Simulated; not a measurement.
TiPd under strain

These are results of an electronic-structure code, DFT r2SCAN, scalar-relativistic, plane waves, PAW, not measurements. (500 eV cutoff, 16×16×16 k-mesh, Gaussian smearing of 0.10 eV, no spin polarisation)

Reference structure (relaxed):

```yaml
crystal:
  lattice:
    - [3.15539, 0.00000, 0.00000]
    - [0.00000, 3.15539, 0.00000]
    - [0.00000, 0.00000, 3.15539]
  atoms:
    - { symbol: Ti, position: [0.50000, 0.50000, 0.50000] }
    - { symbol: Pd, position: [0.00000, 0.00000, 0.00000] }
```

Deformation: c alone is stretched, the rest of the cell is held and the atoms relax, all within the symmetry that the strain leaves. Energies are extrapolated to zero smearing.

```csv
strain (%),ΔE (meV/atom),a (Å),b (Å),c (Å)
-4.5,13.4,3.155,3.155,3.013
-3.0,5.8,3.155,3.155,3.061
-1.5,1.5,3.155,3.155,3.108
+0.0,0.0,3.155,3.155,3.155
+1.5,1.6,3.155,3.155,3.203
+3.0,6.8,3.155,3.155,3.250
+4.5,14.9,3.155,3.155,3.297
```

What stiffness (1/V) d²E/dε² at zero strain does a cubic fit over all points give?

A cubic fit gives (1/V) d²E/dε² = 143 GPa at zero strain (the elastic constant along c at held a and b).

Timing: 7 of the runs behind this (r2SCAN single point; inputs of 2 atoms) needed 11 to 37 s of wall time each (median 26 s), on one thread of Arm Neoverse V1. The hosts were shared, so the times are rough. The program was a development build.
